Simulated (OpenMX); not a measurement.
# SiO2 (P4_32_12) in OpenMX: band structure with PBE

Aim: the band structure of SiO2 with PBE.

Program: OpenMX 3.8.5. These are calculated values, not measurements. Logs are shortened: lines on timing, memory, paths and dates and some standing lists are left out, and cuts for length are marked.

### 1 The structure

It takes space group P4_32_12 (No. 96, tetragonal). The conventional cell has a = 4.976 Å, b = 4.976 Å, c = 6.901 Å, α = 90.00°, β = 90.00°, γ = 90.00°. Si (site symmetry 2) is surrounded by 4 O at 1.61 Å. Around O (site symmetry 1) lie 2 Si at 1.61 Å.

The cell comes from a database or a generator and needn't be the stable form of this composition.

### 2 Band structure, PBE

The input, SiO2.dat:

```
System.CurrrentDirectory             ./
System.Name                          SiO2
DATA.PATH                            ./DFT_DATA13
level.of.stdout                      1
level.of.fileout                     0
Species.Number                       2
<Definition.of.Atomic.Species
  Si  Si7.0-s2p2d1           Si_PBE13
  O   O6.0-s2p2d1            O_PBE13
Definition.of.Atomic.Species>

Atoms.Number                         12
Atoms.SpeciesAndCoordinates.Unit     FRAC
<Atoms.SpeciesAndCoordinates
    1  Si    0.8032465600    0.8032465600    0.5000000000   2.000  2.000
    2  Si    0.6967534400    0.3032465600    0.2500000000   2.000  2.000
    3  Si    0.3032465600    0.6967534400    0.7500000000   2.000  2.000
    4  Si    0.1967534400    0.1967534400    0.0000000000   2.000  2.000
    5  O     0.7617576300    0.1103870700    0.4320415600   3.000  3.000
    6  O     0.8896129300    0.2382423700    0.0679584400   3.000  3.000
    7  O     0.1103870700    0.7617576300    0.5679584400   3.000  3.000
    8  O     0.2617576300    0.3896129300    0.8179584400   3.000  3.000
    9  O     0.2382423700    0.8896129300    0.9320415600   3.000  3.000
   10  O     0.7382423700    0.6103870700    0.3179584400   3.000  3.000
   11  O     0.3896129300    0.2617576300    0.1820415600   3.000  3.000
   12  O     0.6103870700    0.7382423700    0.6820415600   3.000  3.000
Atoms.SpeciesAndCoordinates>

Atoms.UnitVectors.Unit               Ang
<Atoms.UnitVectors
     4.9755888200    0.0000000000    0.0000000000
     0.0000000000    4.9755888200    0.0000000000
     0.0000000000    0.0000000000    6.9008894400
Atoms.UnitVectors>

scf.XcType                           GGA-PBE
scf.SpinPolarization                 off
scf.ElectronicTemperature            580.226
scf.energycutoff                     400.0
scf.maxIter                          100
scf.EigenvalueSolver                 band
scf.Kgrid                            7 7 5
scf.Mixing.Type                      rmm-diisk
scf.Init.Mixing.Weight               0.05
scf.Min.Mixing.Weight                0.001
scf.Max.Mixing.Weight                0.3
scf.Mixing.History                   25
scf.Mixing.StartPulay                8
scf.criterion                        1.0e-8
scf.stress.tensor                    on
MD.Type                              nomd
Band.dispersion                      on
Band.Nkpath                          9
<Band.kpath
   13   0.000000  0.000000  0.000000    0.000000  0.500000  0.000000  G X
   13   0.000000  0.500000  0.000000    0.500000  0.500000  0.000000  X M
   19   0.500000  0.500000  0.000000    0.000000  0.000000  0.000000  M G
   10   0.000000  0.000000  0.000000    0.000000  0.000000  0.500000  G Z
   13   0.000000  0.000000  0.500000    0.000000  0.500000  0.500000  Z R
   13   0.000000  0.500000  0.500000    0.500000  0.500000  0.500000  R A
   19   0.500000  0.500000  0.500000    0.000000  0.000000  0.500000  A Z
   10   0.000000  0.500000  0.000000    0.000000  0.500000  0.500000  X R
   10   0.500000  0.500000  0.000000    0.500000  0.500000  0.500000  M A
Band.kpath>
```

Potentials or basis: OpenMX 2013 PBE set, Si7.0-s2p2d1, O6.0-s2p2d1, grid cutoff 400 Ry.

The run is started by

```
$ openmx SiO2.dat -nt 1 > SiO2.std
```

SiO2.out:

```text
Required cutoff energy (Ryd) for 3D-grids = 400.0000
      Used cutoff energy (Ryd) for 3D-grids = 401.8978, 401.8978, 409.4968
  Num. of grids of a-, b-, and c-axes = 60, 60, 84

  Num.Grid1.    60
  Num.Grid2.    60
  Num.Grid3.    84

  Cell_Volume =   1152.897091347609 (Bohr^3)
  GridVol     =      0.003812490381 (Bohr^3)
  Cell vectors (bohr) of the grid cell (gtv)
    gtv_a =  0.156708325027,  0.000000000000,  0.000000000000
    gtv_b =  0.000000000000,  0.156708325027,  0.000000000000
    gtv_c =  0.000000000000,  0.000000000000,  0.155247501418
    |gtv_a| =  0.156708325027
    |gtv_b| =  0.156708325027
    |gtv_c| =  0.155247501418

***********************************************************

***********************************************************
                  SCF history at MD= 1
***********************************************************

   SCF=   1  NormRD=  1.000000000000  Uele= -39.086514431013
   SCF=   2  NormRD=  7.010201902431  Uele= -38.392918612913
   SCF=   3  NormRD=  6.995789198883  Uele= -38.381683967132
   SCF=   4  NormRD=  3.563333813998  Uele= -35.714536024935
   SCF=   5  NormRD=  1.761415159008  Uele= -34.281153302270
   SCF=   6  NormRD=  1.167824624637  Uele= -33.880266894552
   SCF=   7  NormRD=  0.840215698207  Uele= -33.799557181965
   SCF=   8  NormRD=  0.605068547201  Uele= -33.807269640612
   SCF=   9  NormRD=  0.043291192526  Uele= -33.949292737902
   SCF=  10  NormRD=  0.008679190690  Uele= -33.920062069933
   SCF=  11  NormRD=  0.000619096530  Uele= -33.918001537264
   SCF=  12  NormRD=  0.000072536172  Uele= -33.918298055180
   SCF=  13  NormRD=  0.000010817099  Uele= -33.918306177687
   SCF=  14  NormRD=  0.000002114263  Uele= -33.918304277034
   SCF=  15  NormRD=  0.000000236293  Uele= -33.918304165154
   SCF=  16  NormRD=  0.000000021731  Uele= -33.918303994966
   SCF=  17  NormRD=  0.000000019597  Uele= -33.918304004709

***********************************************************
        Total energy (Hartree) at MD = 1
***********************************************************

  Uele.        -33.918304004709

  Ukin.        102.494450046865
  UH0.       -1848.616309791668
  UH1.           0.460077602388
  Una.        -124.783943265625
  Unl.          27.776792475554
  Uxc0.        -18.834611196651
  Uxc1.        -18.834611196651
  Ucore.      1733.054518618143
  Uhub.          0.000000000000
  Ucs.           0.000000000000
  Uzs.           0.000000000000
  Uzo.           0.000000000000
  Uef.           0.000000000000
  UvdW           0.000000000000
  Utot.       -147.283636707645

  Note:
[... 19 lines left out ...]
  (see also PRB 72, 045121(2005) for the energy contributions)

  Chemical potential (Hartree)      -0.156250000000

***********************************************************
           Eigenvalues (Hartree) of SCF KS-eq.
***********************************************************

   Chemical Potential (Hatree) =  -0.15625000000000
   Number of States            =  64.00000000000000
   Eigenvalues
              Up-spin           Down-spin

   kloop=0
   k1=  -0.42857 k2=  -0.42857 k3=  -0.40000

    1   -0.96409382260450  -0.96409382260450
    2   -0.96225108526714  -0.96225108526714
    3   -0.95246124659693  -0.95246124659693
    4   -0.95044652141679  -0.95044652141679
    5   -0.91575045273067  -0.91575045273067
    6   -0.91568247631200  -0.91568247631200
[... 30 lines left out ...]
   37    0.09532990754721   0.09532990754721
   38    0.09701746189272   0.09701746189272
   [... 118 higher levels ...]

   kloop=1
   k1=  -0.42857 k2=  -0.42857 k3=  -0.20000

    1   -0.96531360290785  -0.96531360290785
    2   -0.95999146384504  -0.95999146384504
    3   -0.95487427486573  -0.95487427486573
    4   -0.94910328748430  -0.94910328748430
    5   -0.91586167781475  -0.91586167781475
    6   -0.91574447890273  -0.91574447890273
[... 30 lines left out ...]
   37    0.09851618927010   0.09851618927010
   38    0.09865111885988   0.09865111885988
   [... 118 higher levels ...]

   [... 120 further k-points ...]

   kloop=122
   k1=   0.00000 k2=  -0.00000 k3=   0.00000

    1   -0.99208925329103  -0.99208925329103
    2   -0.95858324263415  -0.95858324263415
    3   -0.95858300881597  -0.95858300881597
    4   -0.91509532909570  -0.91509532909570
    5   -0.91356930403761  -0.91356930403761
    6   -0.91336090082778  -0.91336090082778
[... 30 lines left out ...]
   37    0.07799389103864   0.07799389103864
   38    0.10203107772574   0.10203107772574
   [... 118 higher levels ...]

***********************************************************
                   Mulliken populations
***********************************************************

  Total spin moment (muB)   0.000000000

                    Up spin      Down spin     Sum           Diff
      1   Si      1.458276781  1.458276781   2.916553561   0.000000000
      2   Si      1.458276781  1.458276781   2.916553563   0.000000000
      3   Si      1.458276781  1.458276781   2.916553563   0.000000000
      4   Si      1.458276781  1.458276781   2.916553562   0.000000000
      5    O      3.270861608  3.270861608   6.541723215   0.000000000
      6    O      3.270861611  3.270861611   6.541723222   0.000000000
      7    O      3.270861611  3.270861611   6.541723222   0.000000000
      8    O      3.270861608  3.270861608   6.541723216   0.000000000
      9    O      3.270861608  3.270861608   6.541723215   0.000000000
     10    O      3.270861608  3.270861608   6.541723216   0.000000000
     11    O      3.270861611  3.270861611   6.541723222   0.000000000
     12    O      3.270861611  3.270861611   6.541723222   0.000000000

 Sum of MulP: up   =    32.00000 down          =    32.00000
              total=    64.00000 ideal(neutral)=    64.00000

  Decomposed Mulliken populations

    1   Si          Up spin      Down spin     Sum           Diff
            multiple
  s           0    0.281656189  0.281656189   0.563312379   0.000000000
   sum over m      0.281656189  0.281656189   0.563312379   0.000000000
  s           1    0.047489103  0.047489103   0.094978206   0.000000000
   sum over m      0.047489103  0.047489103   0.094978206   0.000000000
   sum over m+mul  0.329145293  0.329145293   0.658290585   0.000000000
  px          0    0.190816271  0.190816271   0.381632542   0.000000000
  py          0    0.190816282  0.190816282   0.381632565   0.000000000
  pz          0    0.180888472  0.180888472   0.361776943   0.000000000
   sum over m      0.562521025  0.562521025   1.125042050   0.000000000
  px          1    0.036901932  0.036901932   0.073803864   0.000000000
  py          1    0.036901951  0.036901951   0.073803903   0.000000000
  pz          1    0.040890822  0.040890822   0.081781644   0.000000000
   sum over m      0.114694705  0.114694705   0.229389411   0.000000000
   sum over m+mul  0.677215730  0.677215730   1.354431461   0.000000000
  d3z^2-r^2   0    0.087833139  0.087833139   0.175666277   0.000000000
  dx^2-y^2    0    0.092464898  0.092464898   0.184929796   0.000000000
  dxy         0    0.087528842  0.087528842   0.175057684   0.000000000
  dxz         0    0.092044437  0.092044437   0.184088874   0.000000000
  dyz         0    0.092044442  0.092044442   0.184088883   0.000000000
   sum over m      0.451915758  0.451915758   0.903831515   0.000000000
   sum over m+mul  0.451915758  0.451915758   0.903831515   0.000000000

    2   Si          Up spin      Down spin     Sum           Diff
            multiple
  s           0    0.281656192  0.281656192   0.563312385   0.000000000
   sum over m      0.281656192  0.281656192   0.563312385   0.000000000
  s           1    0.047489101  0.047489101   0.094978202   0.000000000
   sum over m      0.047489101  0.047489101   0.094978202   0.000000000
   sum over m+mul  0.329145294  0.329145294   0.658290587   0.000000000
  px          0    0.190816270  0.190816270   0.381632540   0.000000000
  py          0    0.190816281  0.190816281   0.381632562   0.000000000
  pz          0    0.180888472  0.180888472   0.361776944   0.000000000
   sum over m      0.562521023  0.562521023   1.125042046   0.000000000
  px          1    0.036901933  0.036901933   0.073803865   0.000000000
  py          1    0.036901952  0.036901952   0.073803904   0.000000000
  pz          1    0.040890822  0.040890822   0.081781644   0.000000000
   sum over m      0.114694707  0.114694707   0.229389414   0.000000000
   sum over m+mul  0.677215730  0.677215730   1.354431460   0.000000000
  d3z^2-r^2   0    0.087833139  0.087833139   0.175666277   0.000000000
[... 223 lines left out ...]
   12    O          Up spin      Down spin     Sum           Diff
            multiple
  s           0    0.837757477  0.837757477   1.675514953   0.000000000
   sum over m      0.837757477  0.837757477   1.675514953   0.000000000
  s           1   -0.001662870 -0.001662870  -0.003325740   0.000000000
   sum over m     -0.001662870 -0.001662870  -0.003325740   0.000000000
   sum over m+mul  0.836094607  0.836094607   1.672189213   0.000000000
  px          0    0.775094965  0.775094965   1.550189930   0.000000000
  py          0    0.850678350  0.850678350   1.701356700   0.000000000
  pz          0    0.810524205  0.810524205   1.621048409   0.000000000
   sum over m      2.436297520  2.436297520   4.872595039   0.000000000
  px          1   -0.006327212 -0.006327212  -0.012654424   0.000000000
  py          1    0.002228824  0.002228824   0.004457648   0.000000000
  pz          1   -0.001538761 -0.001538761  -0.003077522   0.000000000
   sum over m     -0.005637149 -0.005637149  -0.011274299   0.000000000
   sum over m+mul  2.430660370  2.430660370   4.861320741   0.000000000
  d3z^2-r^2   0    0.001090973  0.001090973   0.002181947   0.000000000
  dx^2-y^2    0    0.001086967  0.001086967   0.002173934   0.000000000
  dxy         0   -0.000030607 -0.000030607  -0.000061214   0.000000000
  dxz         0    0.001493480  0.001493480   0.002986960   0.000000000
  dyz         0    0.000465821  0.000465821   0.000931641   0.000000000
   sum over m      0.004106634  0.004106634   0.008213267   0.000000000
   sum over m+mul  0.004106634  0.004106634   0.008213267   0.000000000

***********************************************************
       xyz-coordinates (Ang) and forces (Hartree/Bohr)
***********************************************************

<coordinates.forces
  12
    1    Si     3.99662   3.99662   3.45044  -0.001866591373 -0.001866618189 -0.000000009329
    2    Si     3.46676   1.50883   1.72522   0.001866591063 -0.001866617574  0.000000009332
    3    Si     1.50883   3.46676   5.17567  -0.001866590751  0.001866617559  0.000000009293
    4    Si     0.97896   0.97896   0.00000   0.001866591772  0.001866618273 -0.000000009301
    5     O     3.79019   0.54924   2.98147   0.001941618839  0.008269642481  0.012404185982
    6     O     4.42635   1.18540   0.46897  -0.008269617919 -0.001941631855 -0.012404267043
    7     O     0.54924   3.79019   3.91942   0.008269617886  0.001941631833 -0.012404266959
    8     O     1.30240   1.93855   5.64464   0.001941618627 -0.008269642566 -0.012404185643
    9     O     1.18540   4.42635   6.43192  -0.001941619066 -0.008269642471  0.012404185946
   10     O     3.67319   3.03704   2.19420  -0.001941618862  0.008269642477 -0.012404185561
   11     O     1.93855   1.30240   1.25625  -0.008269618049  0.001941631635  0.012404266699
   12     O     3.03704   3.67319   4.70669   0.008269617830 -0.001941631604  0.012404266585
coordinates.forces>

***********************************************************
       Fractional coordinates of the final structure
***********************************************************

     1     Si     0.80324656000000   0.80324656000000   0.50000000000000
     2     Si     0.69675344000000   0.30324656000000   0.25000000000000
     3     Si     0.30324656000000   0.69675344000000   0.75000000000000
     4     Si     0.19675344000000   0.19675344000000   0.00000000000000
     5      O     0.76175763000000   0.11038707000000   0.43204156000000
     6      O     0.88961293000000   0.23824237000000   0.06795844000000
     7      O     0.11038707000000   0.76175763000000   0.56795844000000
     8      O     0.26175763000000   0.38961293000000   0.81795844000000
     9      O     0.23824237000000   0.88961293000000   0.93204156000000
    10      O     0.73824237000000   0.61038707000000   0.31795844000000
    11      O     0.38961293000000   0.26175763000000   0.18204156000000
    12      O     0.61038707000000   0.73824237000000   0.68204156000000
```

Wall time 6.6 min (1 thread of Arm Neoverse V1, shared host); peak memory 1.6 GiB.

What came out:

```yaml
Free_energy: -4007.7919 eV
Pressure: 8.6 GPa
Largest_force: 0.773 eV/Å
Band_gap_on_the_k_mesh: 6.12 eV, direct
Band_gap_along_the_path: 6.12 eV, direct
Mulliken_charges: Si +1.08; O -0.54 e
```

Forces on the atoms (eV/Å):
```
Si  -0.096 -0.096  0.000
Si   0.096 -0.096  0.000
Si  -0.096  0.096  0.000
Si   0.096  0.096  0.000
O    0.100  0.425  0.638
O   -0.425 -0.100 -0.638
O    0.425  0.100 -0.638
O    0.100 -0.425 -0.638
O   -0.100 -0.425  0.638
O   -0.100  0.425 -0.638
O   -0.425  0.100  0.638
O    0.425 -0.100  0.638
```

Levels at the corners of the path, in eV from the valence-band top:
```csv
point,band 29,band 30,band 31,band 32,band 33,band 34,band 35,band 36
Γ,-0.76,-0.36,-0.36,0.00,6.12,8.79,8.79,9.44
X,-0.71,-0.71,-0.55,-0.55,8.16,8.16,9.36,9.36
M,-0.66,-0.66,-0.60,-0.60,8.92,8.92,8.92,8.92
Γ,-0.76,-0.36,-0.36,0.00,6.12,8.79,8.79,9.44
Z,-0.60,-0.60,-0.43,-0.43,7.34,7.34,9.51,9.51
R,-1.01,-1.01,-0.22,-0.22,8.28,8.28,9.30,9.30
A,-0.68,-0.68,-0.68,-0.68,9.42,9.42,9.42,9.42
Z|X,-0.60,-0.60,-0.43,-0.43,7.34,7.34,9.51,9.51
R|M,-1.01,-1.01,-0.22,-0.22,8.28,8.28,9.30,9.30
A,-0.68,-0.68,-0.68,-0.68,9.42,9.42,9.42,9.42
```

Caveat: Mulliken charges move with the basis; the basis of atomic orbitals isn't converged, which shifts pressures, moduli and gaps. PBE gaps usually lie below the measured ones, often by a third to a half.
